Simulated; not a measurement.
**Ti: enthalpy under pressure, worked through**

All numbers below come from DFT PBEsol, scalar-relativistic, plane waves, PAW. Run with 420 eV cutoff, 18×18×18 k-mesh, Gaussian smearing of 0.10 eV, no spin polarisation.

Reference structure (relaxed):

```xyz
1
Lattice="-1.6051 1.6051 1.6051 1.6051 -1.6051 1.6051 1.6051 1.6051 -1.6051" Properties=species:S:1:pos:R:3 pbc="T T T"
Ti    0.0000    0.0000    0.0000
```

Cell and atoms were relaxed at each target pressure within the start's symmetry (Im-3m), at zero temperature; other phases can be more stable under pressure. H = E + PV with P the target; E is the free energy at the smearing used, whose derivative the pressure is, per atom and counted from zero pressure. The mesh named is that at zero pressure; some other pressures ran on another.

```csv
P (GPa),V (Å³/atom),E − E0 (meV),H − H0 (meV)
0,16.542,0.0,0.0
1,16.408,0.4,102.8
4,15.996,6.6,406.0
12,15.089,51.1,1181.2
25,13.960,178.2,2356.5
50,12.424,530.5,4407.7
90,10.797,1223.1,7288.0
```

**Question.** Thermodynamics gives dH/dP = V along a relaxed path. Integrate V over P by the trapezoid rule and compare with the computed enthalpies.

**Answer.** With 1 eV/Å³ = 160.22 GPa, each step adds the mean volume times ΔP / 160.22:
| P (GPa) | ∫V dP (meV) | H − H0 (meV) | difference (meV) |
| --- | --- | --- | --- |
| 1 | 102.8 | 102.8 | 0.0 |
| 4 | 406.2 | 406.0 | 0.2 |
| 12 | 1182.3 | 1181.2 | 1.0 |
| 25 | 2360.8 | 2356.5 | 4.2 |
| 50 | 4419.2 | 4407.7 | 11.5 |
| 90 | 7317.9 | 7288.0 | 29.9 |

V(P) curves upward, so the trapezoid rule runs high; integrating a smooth curve through the same points (P as a polynomial of degree 4 in ln V) puts that excess at about 25.5 meV at 90 GPa, against the 29.9 meV found. What is left comes from the shape of V(P) between points this far apart, and from the mesh, the smearing and the stress tolerance.

**Question.** At 90 GPa, how much of the enthalpy change is stored energy and how much is the PV term?

**Answer.** E rises by 1223 meV/atom and PV is 90 × 10.797 / 160.22 = 6065 meV/atom, so PV makes 83 % of ΔH. So between rival structures at high pressure a small difference in volume can outweigh the difference in energy: 1 % of this volume is worth 60.6 meV/atom at this pressure.

**Question.** What bulk modulus do the lowest pressures give?

**Answer.** From the pressures that the runs reached, -0.94 GPa (16.681 Å³) and 0.93 GPa (16.408 Å³), B = −ΔP/Δln V = 1.87 / 0.0165 = 113 GPa, a mean over that range.

This bcc form isn't the element's structure at ambient conditions.

Compression takes the volume from 16.542 to 10.797 Å³/atom, and each further GPa removes less of it: the lattice stiffens as it shrinks. The cause is the rising kinetic energy of the confined valence electrons and their growing overlap with the ion cores, which increasingly outweigh the gain from d bonding. Stored energy starts out roughly quadratic in pressure while the PV term is nearly linear, so its share of the enthalpy is negligible at 1 GPa but substantial at 90 GPa.

In titanium, compression also raises the s and p states relative to the d states and moves electrons into the d band. This probably contributes to the smooth response here and is the usual explanation for bcc becoming favourable at high pressure, though the enthalpy of a single phase can't test it. At ambient pressure, bcc titanium is a high-temperature phase that owes its stability largely to vibrational entropy. The bulk modulus of 113 GPa measures resistance to uniform compression only, and doesn't show that the lattice withstands shear or the phonon distortions leading towards hcp or omega.

Time and hardware: 8 of the runs behind this needed 6.2 to 16 s of wall time each (median 11 s), on one thread of Arm Neoverse V1 or Intel Xeon Platinum 8259CL (Skylake/Cascade Lake). Among them: PBEsol cell relaxation, 13 s. Launch command of the longest: `dft run input.yaml --threads 1 --pin off --max-ram 2560MiB --backend cpu --events-out ev --progress --plain --runs-dir out`. The hosts were shared, and the program was a development build.
